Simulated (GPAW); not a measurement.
Runs of GPAW 26.7.0 on Te2Mo. Symmetry: P6_3/mmc, No. 194, hexagonal system. The conventional cell has a = 3.518 Å, b = 3.518 Å, c = 13.974 Å, α = 90.00°, β = 90.00°, γ = 120.00°. Te (site symmetry 3m) has 3 Mo at 2.72 Å as nearest neighbours. Around Mo (site symmetry -6m2) lie 6 Te at 2.72 Å. 

```tsv
task	level	potentials or basis	spin	cell	optimizer	fmax	max steps	target pressure	band path	gap on the mesh (eV)	pressure (GPa)	relaxed volume (Å³/atom)	largest force (eV/Å)
relaxation of cell and atoms	revPBE+D4	the program's PAW data sets (release 1.2.1) made for this functional, pw	off	relaxed to -2 GPa	BFGS	0.05 eV/Å	100	-2 GPa	-	(a)	-1.9	-	0.01
relaxation of cell and atoms	r2SCAN	GPAW PAW data sets (gpaw-data 1.2.1), pw	off	relaxed	BFGS	0.02 eV/Å	60	-	-	1.03	0.0	26.79	0.01
relaxation of cell and atoms	revPBE+D3(BJ)	the program's PAW data sets (release 1.2.1) made for this functional, pw	off	relaxed	FIRE	0.02 eV/Å	100	-	-	0.42	-0.1	23.00	0.01
band structure	vdW-DF	GPAW PAW data sets (gpaw-data 1.2.1), pw	SOC, no magnetisation	as given	-	-	-	-	GMKGALHA,LM,KH	0.71	-	-	(b)
```

Alike in all rows: k mesh 5 × 5 × 2; cutoff (eV) 600; smearing fermi-dirac 0.05 eV; the mesh is coarse, so values aren't converged.

Problem. Fill in the values left out.

Solution. (a) 0.67; (b) 0.58.

Caveats: the real-space grid changes only in steps as the cell moves (some runs); spin-orbit coupling is left out, which moves the levels of the heavy elements (some runs); an odd mesh through Γ misses points on the zone boundary, where band edges often lie (some runs); the PAW data sets were made with another functional, which shifts forces and pressure a little (some runs); spin-orbit coupling was added after a scalar SCF, so levels and gaps hold it while energy, forces, pressure and moments don't (some runs); this program's spin-orbit splittings come out too wide for heavy elements (some runs).

A k mesh can miss the band edges, and rows without SOC leave out spin-orbit coupling on Mo, Te.

Runs at the PBE level aren't shown here.

Wall times with 6 atoms in the input: vdW-DF band structure with spin-orbit coupling, 4.8 min; revPBE+D4 cell relaxation, 6.4 min; revPBE+D3(BJ) cell relaxation, 11 min; r2SCAN cell relaxation, 32 min. They ran on one thread of Arm Neoverse V2. Each time covers all that its run computed. The hosts were shared with other jobs, which can slow a run.
